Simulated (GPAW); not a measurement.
BiO: single point with PBE

BiO:

```
Bi O
1.0
     1.99990    1.15464    3.12233
    -1.99990    1.15464    3.12233
     0.00000   -2.30928    3.12233
Bi O
1 1
Direct
  0.00727 0.00727 0.00727
  0.26773 0.26773 0.26773
```

The cell comes from a database or a generator and needn't be the stable form of this composition.

```json
{
 "Program": "GPAW 26.7.0",
 "Task": "single point",
 "Functional": "PBE",
 "Potentials or basis": "GPAW PAW data sets (gpaw-data 1.2.1)",
 "Cutoff": "800 eV",
 "Basis": "pw",
 "k mesh": "8 × 8 × 8",
 "Occupations": "fermi-dirac, width 0.05 eV",
 "Spin": "no spin polarisation",
 "Maxiter": "150"
}
```

The pressure is 0.2 GPa and the largest force is 0.012 eV/Å. The band gap on the k mesh is none (metal or under the smearing width).

Forces on the atoms (eV/Å):
```
Bi   0.000  0.000  0.012
O    0.000  0.000 -0.012
```

Levels at points of the mesh, in eV from the Fermi level:
```tsv
k point	band 7	band 8	band 9	band 10	band 11	band 12	band 13	band 14
(0.00, 0.00, 0.00)	-10.25	-4.39	-4.39	-4.14	2.07	2.07	2.38	5.42
(0.50, 0.00, 0.00)	-11.38	-4.92	-4.68	-4.60	0.17	2.47	2.79	6.62
(0.50, 0.50, 0.00)	-11.41	-5.77	-5.49	-2.75	-1.99	3.15	3.16	4.54
(0.50, 0.50, 0.50)	-10.98	-5.15	-4.92	-4.92	0.38	2.26	2.26	6.33
```

Run time: 64 s on 1 thread of Arm Neoverse V1, on a shared host, peak memory 0.22 GiB.

Caveat: spin-orbit coupling is left out, which moves the levels of the heavy elements; an odd number of electrons without spin polarisation forces a metal; a magnetic or distorted state may lie lower.
